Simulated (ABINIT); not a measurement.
WO3: single point with LDA

The system is WO3.

```
W O
1.0
     3.80620    0.00000    0.00000
     0.00000    3.80620    0.00000
     0.00000    0.00000    3.80620
W O
1 3
Direct
  0.00000 0.00000 0.00000
  0.50000 0.00000 0.00000
  0.00000 0.50000 0.00000
  0.00000 0.00000 0.50000
```

The cell comes from a database or a generator and needn't be the stable form of this composition.

| Item | Value |
| --- | --- |
| Program | ABINIT 10.8.3 (patched build) |
| Task | single point |
| Functional | LDA |
| Potentials or basis | JTH PAW PBE v2.0 |
| Cutoff | 762 eV |
| k mesh | 7 × 7 × 7 |
| Occupations | fermi-dirac, width 0.05 eV |
| Spin | no spin polarisation |

- Pressure: -5.0 GPa
- Band gap on the k mesh: 0.56 eV, indirect (least direct gap 1.53 eV)

Levels at points of the mesh, in eV from the valence-band top:
| k point | band 13 | band 14 | band 15 | band 16 | band 17 | band 18 | band 19 | band 20 |
| --- | --- | --- | --- | --- | --- | --- | --- | --- |
| (0.00, 0.00, 0.00) | -1.12 | -0.98 | -0.98 | -0.98 | 0.56 | 0.56 | 0.56 | 5.67 |

It took 40 s on 1 thread of Arm Neoverse V2, on a shared host, peak memory 0.12 GiB.

Caveat: the PAW data sets were made with another functional, which shifts forces and pressure a little; spin-orbit coupling is left out, which moves the levels of the heavy elements; an odd mesh through Γ misses points on the zone boundary, where band edges often lie; the atomic spheres overlap. As with any semilocal functional, this LDA gap is likely too small.
